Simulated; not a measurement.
# What moves the field gradients of Na6S2ClO8F?

Cell of run 1: an entry of the Crystallography Open Database (COD), atoms as given.

Space group Fm-3m (No. 225); a = 10.0800 Å.

```
site  Wyckoff  site symmetry       x       y       z
  Na      24e           4m.m  0.2260  0.5000  0.5000
   S       8c           -43m  0.2500  0.2500  0.2500
  Cl       4b           m-3m  0.5000  0.5000  0.5000
   O      32f            .3m  0.1640  0.1640  0.1640
   F       4a           m-3m  0.0000  0.0000  0.0000
```

One atom of each set is listed; the run and its k-mesh use a cell of 18 atoms with edges of 7.13, 7.13, 7.13 Å.

Relaxed positions (PBE, cell held):

Na (0.2234, 0.5000, 0.5000)
S (0.2500, 0.2500, 0.2500)
Cl (0.5000, 0.5000, 0.5000)
O (0.1643, 0.1643, 0.1643)
F (0.0000, 0.0000, 0.0000)

All runs are DFT with the program (plane waves and PAW, scalar-relativistic unless spin–orbit coupling is named, Γ-centred meshes, Fermi–Dirac smearing where given) in this cell.

Run 1: PBE, atoms as given; 420 eV, 4×4×4 k-points, smearing 0.02 eV.
Run 2: PBE, atoms relaxed; 420 eV, 4×4×4 k-points, smearing 0.02 eV.
Run 3: r2SCAN, at the relaxed atoms; 500 eV, 4×4×4 k-points, smearing 0.02 eV.

| run | Na V_zz (η) | O V_zz (η) |
| --- | --- | --- |
| 1 | -0.14 (0.00) | 13.72 (0.00) |
| 2 | ? | ? |
| 3 | -0.15 (0.00) | 14.00 (0.00) |

V_zz in 10²¹ V/m²; 2 of the 5 sets of like atoms are followed.

(1) Estimate the row of run 2.

Answers

(1) Na: -0.14 (0.00); O: 13.56 (0.00). It lies nearest to run 1, from whose tensors on these sites it differs by 0.16 at most (largest principal value of the difference, on O). Taken one at a time, the functional (r2SCAN with its higher cutoff) moves the tensors on these sites by up to 0.43 (largest principal value of the change, on O), the positions of the atoms (as given or relaxed) by 0.16 (O).

In runs 1, 3 the atoms aren't at the calculated equilibrium (largest force 0.29, 0.63 eV/Å).

Time and hardware: 3 timed runs behind this (inputs of 18 atoms) took 14 to 29 s of wall time each, on one thread of Arm Neoverse V2. Launch command: `dft run input.yaml --threads 1 --pin off --max-ram 2560MiB --backend cpu --events-out ev --progress --plain --runs-dir out`. The hosts were shared with other jobs. The program was a development build.
